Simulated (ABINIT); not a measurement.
Here is an ABINIT 10.8.3 (patched build) calculation.

run.abi

```
# Pseudopotentials
pp_dirpath "./"
pseudos "I.upf, Cd.upf"

# Structure
acell 4.244 4.244 6.859 Angstrom
rprim
     1.0000000000     0.0000000000     0.0000000000
    -0.5000000000     0.8660254038     0.0000000000
     0.0000000000     0.0000000000     1.0000000000
ntypat 2
znucl 53 48
natom 3
typat 1 1 2
xcart
     2.1220000002     1.2251372711     5.1497372000
    -0.0000000002     2.4502745426     1.7092628000
     0.0000000000     0.0000000000     0.0000000000 Angstrom

# Plane-wave basis
ecut 47.0

# k points
kptopt 1
ngkpt 5 5 3
nshiftk 1
shiftk 0.0 0.0 0.0

# Exchange and correlation
ixc -116133

# Bands and occupations
nband 21
occopt 3
tsmear 0.00183747

# SCF cycle
nstep 100
tolvrs 1.0e-10

# Output
iomode 3
prtwf 0
prteig 0
prtebands 0
enunit 2
prtvol 2
prtden 1
prtvha 1
prtvclmb 1
prtpot 1
prtelf 1
```

Potentials or basis: PseudoDojo NC SR PBEsol v0.4.1 standard.

Command:

```sh
$ abinit run.abi > log 2>&1
```

Problem. What does it give for the pressure?

Solution. -0.5 GPa.

Problem. What does it give for the band gap on the k mesh?

Solution. 2.36 eV, indirect (least direct gap 2.51 eV).

Stress tensor (GPa, compression positive):
```
-0.51  0.00  0.00
 0.00 -0.51  0.00
 0.00  0.00 -0.38
```

Caveat: spin-orbit coupling is left out, which moves the levels of the heavy elements; an odd mesh through Γ misses points on the zone boundary, where band edges often lie; this functional lacks dispersion, which binds the layers, so the pressure and a relaxed spacing across them are unreliable.

Cost: the PBEsol single point behind this (3 atoms in its input) took 2.9 min on one thread of Arm Neoverse V1. The host was shared with other jobs.
